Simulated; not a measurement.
**CaPb3: response to uniaxial strain along c**

The task here is to estimate one member of a computed series from the others.

Program: an electronic-structure code. Level of theory: DFT PBEsol, scalar-relativistic, plane waves, PAW. These are calculated values, not measurements.

2 further runs of the same task are left out: 2 set aside as unsound or not needed.

## Starting point

Symmetry: Pm-3m, No. 221, cubic system. The conventional cell has a = 4.862 Å, b = 4.862 Å, c = 4.862 Å, α = 90.00°, β = 90.00°, γ = 90.00°. Around Ca (site symmetry m-3m) lie 12 Pb at 3.44 Å. Pb (site symmetry 4/mmm) has 4 Ca at 3.44 Å and 8 Pb at 3.44 Å in its first shell of neighbours.

Structure file:

```cif
data_structure
_symmetry_space_group_name_H-M 'Pm-3m'
_symmetry_Int_Tables_number 221
_cell_length_a 4.8615
_cell_length_b 4.8615
_cell_length_c 4.8615
_cell_angle_alpha 90.000
_cell_angle_beta 90.000
_cell_angle_gamma 90.000
_cell_volume 114.90
loop_
_atom_site_label
_atom_site_type_symbol
_atom_site_symmetry_multiplicity
_atom_site_Wyckoff_symbol
_atom_site_fract_x
_atom_site_fract_y
_atom_site_fract_z
_atom_site_occupancy
Ca1 Ca 1 a 0.00000 0.00000 0.00000 1
Pb1 Pb 3 c 0.00000 0.50000 0.50000 1
```

This cell was relaxed beforehand with the same method: volume 28.72 Å³/atom, gap on the mesh none (metal).

Set-up of the first run:

File input.yaml:

```yaml
crystal:
  lattice:
    - [4.8615015284, 0.0, 0.0]
    - [0.0, 4.8615015284, 0.0]
    - [0.0, 0.0, 4.8615015284]
  atoms:
    - { symbol: Ca, position: [0.0, 0.0, 0.0] }
    - { symbol: Pb, position: [0.0, 0.5, 0.5] }
    - { symbol: Pb, position: [0.5, 0.0, 0.5] }
    - { symbol: Pb, position: [0.5, 0.5, 0.0] }
basis:
  ecutwfc: 420
kpoints:
  mp_grid: { grid: [12, 12, 12] }
hamiltonian:
  xc: pbesol
scf:
  occupations: { method: gaussian, width: 0.1 }
output:
  forces: true
  stress: true
  eigenvalues: true
```

Run with:

```sh
$ dft run input.yaml --threads 1 --pin off --max-ram 2560MiB --backend cpu --events-out ev --progress --plain --runs-dir out
```

Steps of the session up to this table: Zero strain; At -2.0 %; The cell strained by +2.0 %; Strain -4.0 %; At +4.0 %; The cell strained by -6.0 %; At +6.0 %.

One of the session's tables, all rows but one given; the rest of the session is left out.

Lengths are those of the vectors of the cell that was run; stresses in GPa:

```
strain (%)  ΔE (meV/atom)  a (Å)  b (Å)  c (Å)
      -6.0           14.5  4.976  4.976  4.570
      -4.0            6.5  4.934  4.934  4.667
      -2.0            1.6  4.896  4.896  4.764
      +0.0            0.0  4.862  4.862  4.862
      +2.0              ?      ?      ?      ?
      +4.0            5.9  4.800  4.800  5.056
      +6.0           12.7  4.771  4.771  5.153
```

Estimate the missing values for strain (%) = +2.0.

Worked estimate for «ΔE (meV/atom)». A straight line through the neighbours (0.0, 0.0) and (4.0, 5.9) gives 0.0 + (5.9 − 0.0) × (2.0 − 0.0) / (4.0 − 0.0) = 3.0; a parabola fitted to 4 rows on both sides gives 1.5.

The run gave: ΔE (meV/atom): 1.5; a (Å): 4.830; b (Å): 4.830; c (Å): 4.959. In «ΔE (meV/atom)» the line misses by +1.5 and the parabola by 0.0.

ΔE is over the unstrained cell. Stress in GPa, positive in compression, on the Cartesian axes of the input. 

Wall-clock times with 4 atoms in the input: PBEsol single point, 14 s; PBEsol cell relaxation (7 runs), 42 s to 2.5 min each. They ran on one thread of Arm Neoverse V1 or Arm Neoverse V2. Each time covers all that its run computed. The hosts were shared, and the program was a development build.
